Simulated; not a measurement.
LiCNO (R3m) from a database structure at its r2SCAN geometry, run at 2 levels of theory. Calculated for a static, non-magnetic cell.

The LDA input:
```yaml
crystal:
  lattice:
    - [1.6177004676, 0.9339798004, 4.7491934212]
    - [-1.6177004676, 0.9339798004, 4.7491934212]
    - [0.0, -1.8679596009, 4.7491934211]
  atoms:
    - { symbol: Li, position: [0.0065806737, 0.0065806737, 0.0065806737] }
    - { symbol: C, position: [0.4971091054, 0.4971091054, 0.4971091054] }
    - { symbol: "N", position: [0.4140686003, 0.4140686003, 0.4140686003] }
    - { symbol: O, position: [0.5822416206, 0.5822416206, 0.5822416206] }
kpoints:
  mp_grid: { grid: [10, 10, 10] }
  band_path:
    path:
      - [0.0, 0.0, 0.0]
      - [-0.5, -0.5, -0.5]
      - [-0.5, -0.1924502927, -0.8075497073]
      - [-0.1924502927, 0.1924502927, -0.5]
      - [0.0, 0.0, -0.5]
      - [0.0, 0.3462251463, -0.3462251463]
      - [-0.3462251463, 0.0, -0.6537748537]
      - [-0.5, 0.0, -0.5]
    npoints: 1
hamiltonian:
  xc: lda
scf:
  occupations: { method: fixed }
  n_extra_bands: 5
output:
  forces: true
  stress: true
  eigenvalues: true
```

Main results, then, where recorded, the levels near the gap in eV from the Fermi energy (columns number the bands from 0), one row a point of the path (Γ, T, H₂, H₀, L, S₀, S₂, F):
```
Crystal: 4 atoms, lattice volume = 43.053 Å³
Symmetry: 6 space group operations
Space group: R3m (ITA 160)
```
```
Basis set: ecut = 420 eV, 861 PW (Γ), FFT grids on a1−a3, a2−a3, a3
k-points: 116 of 1000 (time reversal used)
SCF converged after 7 iterations
Free energy (F): -1375.080888 eV
Fermi energy:    1.681920 eV
--- Forces (eV/Å), atoms counted from 1 ---
  atom   1  Li      0.00000      0.00000      0.01304
  atom   2  C       0.00000      0.00000      0.36512
  atom   3  N       0.00000      0.00000    -0.36102
  atom   4  O       0.00000      0.00000    -0.01729
--- Stress (GPa, compression-positive) ---
       -2.907093       0.000000       0.000000
        0.000000      -2.907093       0.000000
        0.000000       0.000000      -1.839430
  P = ⅓ Tr σ = -2.5512 GPa (-25.512 kbar)
```
```tsv
band_5	band_6	band_7	band_8	band_9	band_10	band_11
-3.968	-3.375	-0.150	-0.150	4.572	7.968	7.968
-4.020	-4.020	0.000	0.000	4.820	7.789	7.789
-5.246	-3.537	-1.514	-1.159	6.009	6.392	10.843
-5.246	-3.537	-1.514	-1.159	6.009	6.392	10.843
-4.310	-3.353	-1.815	-0.769	5.565	7.760	7.828
-5.299	-3.494	-1.560	-1.177	5.973	6.461	10.591
-5.299	-3.494	-1.560	-1.177	5.973	6.461	10.591
-4.473	-3.632	-1.956	-0.252	5.866	6.802	8.654
```

LDA gives an indirect gap of 4.57 eV, from T to Γ; the least direct gap is 4.72 eV at Γ.

r2SCAN. Against the first input these blocks differ (the band path and keys that only write files left aside):
```yaml
hamiltonian:
  xc: r2scan
```

```
Basis set: ecut = 500 eV, 1091 PW (Γ), FFT grids on a1−a3, a2−a3, a3
k-points: 116 of 1000 (time reversal used)
SCF converged after 7 iterations
Free energy (F): -1411.877255 eV
Fermi energy:    1.653966 eV
--- Forces (eV/Å), atoms counted from 1 ---
  atom   1  Li      0.00000      0.00000    -0.00063
  atom   2  C       0.00000      0.00000    -0.00065
  atom   3  N       0.00000      0.00000    -0.00085
  atom   4  O       0.00000      0.00000      0.00176
--- Stress (GPa, compression-positive) ---
        0.006914       0.000000       0.000000
        0.000000       0.006914       0.000000
        0.000000       0.000000       0.025351
  P = ⅓ Tr σ = 0.0131 GPa (0.131 kbar)
```
```tsv
band_5	band_6	band_7	band_8	band_9	band_10	band_11
-4.123	-3.651	-0.157	-0.157	5.354	8.712	8.712
-4.179	-4.179	0.000	0.000	5.712	8.504	8.504
-5.379	-3.838	-1.535	-1.168	6.705	7.068	11.686
-5.379	-3.838	-1.535	-1.168	6.705	7.068	11.686
-4.463	-3.641	-1.832	-0.764	6.218	8.541	8.645
-5.429	-3.794	-1.572	-1.191	6.665	7.139	11.465
-5.429	-3.794	-1.572	-1.191	6.665	7.139	11.465
-4.625	-3.955	-1.979	-0.268	6.536	7.536	9.592
```

The r2SCAN gap is indirect, 5.35 eV (T to Γ), below the direct gap of 5.51 eV at Γ. The mean stress is close to zero (0.01 GPa).

Totals of different functionals can't be compared.

Time and hardware: 5 timed runs behind this (inputs of 4 atoms) took 7.4 to 62 s of wall time each (median 19 s), on 2 threads of Arm Neoverse N1. For example: LDA single point, 7.4 s; r2SCAN single point, 19 s; r2SCAN relaxation, 62 s. Launch command: `dft run input.yaml --threads 2 --pin off --max-ram 2211MiB --backend cpu --events-out ev --progress --plain --runs-dir out`. Each time covers all that its run computed. The hosts were shared with other jobs. The program was a development build.
